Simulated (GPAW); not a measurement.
The system is TiPd.

```
CELL_PARAMETERS angstrom
2.81471 0.00000 0.00000
0.00000 2.81471 0.00000
0.00000 0.00000 3.86576
ATOMIC_POSITIONS crystal
Pd 0.50000 0.50000 0.50000
Ti 0.00000 0.00000 0.00000
```

The cell comes from a database or a generator and needn't be the stable form of this composition.

```yaml
Program: GPAW 26.7.0
Task: relaxation of cell and atoms
Functional: BLYP
Potentials_or_basis: PAW data sets generated in the run's folder for this functional
Cutoff: 600 eV
Basis: pw
k_mesh: 9 × 9 × 7
Occupations: fermi-dirac, width 0.05 eV
Spin: no spin polarisation
```

At the start: pressure 9.5 GPa; volume 15.31 Å³/atom.

How do energy, volume and symmetry change on relaxing?

Over 8 steps the energy falls by 30.8 meV/atom and the volume is 16.29 Å³/atom (+6.4 %); space group P4/mmm (No. 123, to 0.05 Å).

Step by step:
```csv
step,energy change (eV),largest force (eV/Å),pressure (GPa),volume (Å³)
1,0.0000,0.0000,9.53,30.63
2,-0.0319,0.0000,6.13,31.23
3,-0.0594,0.0000,0.37,32.43
4,-0.0601,0.0000,-0.05,32.53
5,-0.0607,0.0000,-0.35,32.61
6,-0.0614,0.0000,-0.52,32.66
7,-0.0617,0.0000,-0.34,32.63
8,-0.0617,0.0000,-0.09,32.57
```

Final structure:
```
Pd Ti
1.0
     2.89254    0.00000    0.00000
     0.00000    2.89254    0.00000
     0.00000    0.00000    3.89313
Pd Ti
1 1
Direct
  0.50000 0.50000 0.50000
  0.00000 0.00000 0.00000
```

Caveat: the real-space grid changes only in steps as the cell moves.

Time and hardware: the BLYP cell relaxation behind this (2 atoms in its input) took 4 min (wall time) on one thread of Arm Neoverse V2. The host was shared with other jobs, which can slow a run.
